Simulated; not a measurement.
## LiPb (Pm-3m), one atom moved over a plane

The calculation used an electronic-structure code, DFT r2SCAN, scalar-relativistic, plane waves, PAW. Cutoff 500 eV, Γ-centred 14×14×14 k-points, Gaussian smearing of 0.15 eV. Spin–orbit coupling is left out, which can shift energies with elements as heavy as these. No spin polarisation. Energies are free energies at this smearing, counted from the undisturbed cell; pressure is positive in compression.

The undisturbed cell (as given, not relaxed at this level; it stands at 0.6 GPa, and it needn't be the usual structure):

```
CELL_PARAMETERS angstrom
3.52200 0.00000 0.00000
0.00000 3.52200 0.00000
0.00000 0.00000 3.52200
ATOMIC_POSITIONS crystal
Li 0.50000 0.50000 0.50000
Pb 0.00000 0.00000 0.00000
```

Atom 1 (Li) is moved by p along (0.707, 0.707, 0.000) and q along (0.000, 0.000, 1.000) (Å), all else fixed. Points are written (p, q).

Energy above the undisturbed cell in eV/cell (a dash: not computed):

| p \ q | -0.450 | -0.225 | 0.000 | 0.225 | 0.450 |
| --- | --- | --- | --- | --- | --- |
| -0.450 | 0.40 | 0.23 | ? | 0.23 | 0.40 |
| -0.225 | ? | 0.08 | 0.04 | 0.08 | ? |
| 0.000 | 0.15 | 0.04 | 0.00 | 0.04 | 0.15 |
| 0.225 | ? | 0.08 | 0.04 | 0.08 | ? |
| 0.450 | 0.40 | 0.23 | ? | 0.23 | 0.40 |

Task: Fill in the withheld energies.

Result: (-0.450, 0.000): 0.17; (-0.225, -0.450): 0.21; (-0.225, 0.450): 0.21; (0.225, -0.450): 0.21; (0.225, 0.450): 0.21; (0.450, 0.000): 0.17.

Time and hardware: 9 of the runs behind this (r2SCAN single point; inputs of 2 atoms) took 14 to 99 s of wall time each (median 60 s), on one thread of Arm Neoverse V1. Launch command: `dft run input.yaml --threads 1 --pin off --max-ram 2560MiB --backend cpu --events-out ev --progress --plain --runs-dir out`. The hosts were shared, so the times are rough. The program was a development build.
